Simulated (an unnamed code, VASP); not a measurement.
**One calculation of WC, two programs**

Contents of INCAR:

```
  ALGO = Normal
  EDIFF = 1E-6
  EDIFFG = -0.01
  ENCUT = 600
  GGA = PE
  IBRION = 2
  ISIF = 3
  ISMEAR = 0
  LASPH = T
  LCHARG = F
  LREAL = F
  LWAVE = F
  NELM = 100
  NSW = 100
  PREC = Accurate
  SIGMA = 0.1
```

The input KPOINTS:

```
k-points
0
Gamma
  21 21 20
```

The input POSCAR:

```
WC
1.0
    2.9165944337      0.0000000000      0.0000000000
   -1.4582972168      2.5258448721      0.0000000000
    0.0000000000      0.0000000000      2.8394357900
W C
1 1
Direct
    0.0000000000      0.0000000000      0.0000000000
    0.6666666700      0.3333333300      0.5000000000
```

Input for the unnamed code:

```yaml
crystal:
  lattice:
    - [2.9165944337, 0.0, 0.0]
    - [-1.4582972168, 2.5258448721, 0.0]
    - [0.0, 0.0, 2.83943579]
  atoms:
    - { symbol: W, position: [0.0, 0.0, 0.0] }
    - { symbol: C, position: [0.66666667, 0.33333333, 0.5] }
basis:
  ecutwfc: 420
kpoints:
  mp_grid: { grid: [21, 21, 20] }
hamiltonian:
  xc: pbe
scf:
  occupations: { method: gaussian, width: 0.1 }
output:
  forces: true
  stress: true
  eigenvalues: true
relax:
  adjacent_minimum: "off"
  f_tol: 0.01
  max_steps: 80
  cell: { stress_tol: 0.05 }
```

Alike in both runs: task relaxation of cell and atoms; functional PBE; k mesh 21 × 21 × 20; occupations gaussian, width 0.1 eV; no spin polarisation.

|  | VASP | unnamed code |
| --- | --- | --- |
| version | VASP 6.6.1 | unnamed code |
| potentials or method | VASP PAW PBE potentials, release 64 (W_sv, C) | scalar-relativistic, plane waves, PAW |
| plane-wave cutoff (eV) | 600 | 420 |
| valence electrons in the cell | 18 | 18 |

```tsv
	VASP	unnamed code	unnamed code less VASP
gap on the k mesh at the Fermi level, each at its own relaxed structure (eV)	none	none	-
relaxed volume (Å³/atom)	10.55	10.53	-0.027
relaxed cell length with the largest relative difference (Å)	2.850	2.847	-0.0031
energy change over the relaxation (meV/atom)	-1	-1	+0.5
```

A gap of «none» marks a metal or a gap that the smearing closes.

The runs have no spin-orbit coupling, so splittings on W are missing.

Run times:

- unnamed code: 161 s of wall time on 1 thread (processor not recorded), started by `dft run input.yaml --threads 1 --pin off --max-ram 2560MiB --backend cpu --events-out ev --progress --plain --runs-dir out`.

Each run was timed once on a shared host, so it is rough. The unnamed code's time covers its whole relaxation, of 5 steps. The unnamed code was a development build.
